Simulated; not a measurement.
Input and command of a calculation (plane waves; scalar-relativistic PAW potentials unless the input names others):

```yaml
crystal:
  lattice:
    - [3.3304668582, 0.0, 0.0]
    - [0.0, 3.7503937927, 0.0]
    - [0.0, 0.0, 8.1999994531]
  atoms:
    - { symbol: V, position: [0.0, 0.5, 0.1122300303], spin: 1.68 }
    - { symbol: V, position: [0.5, 0.0, 0.8877699697], spin: 1.68 }
    - { symbol: Cl, position: [0.5, 0.5, 0.3188421256] }
    - { symbol: Cl, position: [0.0, 0.0, 0.6811578744] }
    - { symbol: O, position: [0.5, 0.5, 0.9583086672] }
    - { symbol: O, position: [0.0, 0.0, 0.0416913328] }
basis:
  ecutwfc: 500
kpoints:
  mp-grid: { grid: [12, 10, 6] }
hamiltonian:
  xc: r2scan
scf:
  occupations: { method: gaussian, width: 0.01 }
  max_iter: 75
output:
  forces: true
  eigenvalues: true
  stress: true
magnetization:
  spin_polarized: true
```

```bash
dft run input.yaml --threads 1 --pin off --max-ram 2560MiB --backend cpu --events-out ev --progress --plain --runs-dir out
```

Question: Will this input run?

Answer: The program refuses it, because of a misspelt key (the key kpoints.mp_grid typed as mp-grid). With the key spelt rightly it is accepted.

Abridged log:
```
Error: YAML parse error: error: line 16 column 3: unknown field `mp-grid`, expected one of mp_grid, list, band_path, initial_grid, further_shifts
  --> <input>:16:3
   |
14 |   ecutwfc: 500
15 | kpoints:
16 |   mp-grid: { grid: [12, 10, 6] }
   |   ^ unknown field `mp-grid`, expected one of mp_grid, list, band_path, initial_grid, further_shifts
17 | hamiltonian:
18 |   xc: r2scan
   |
```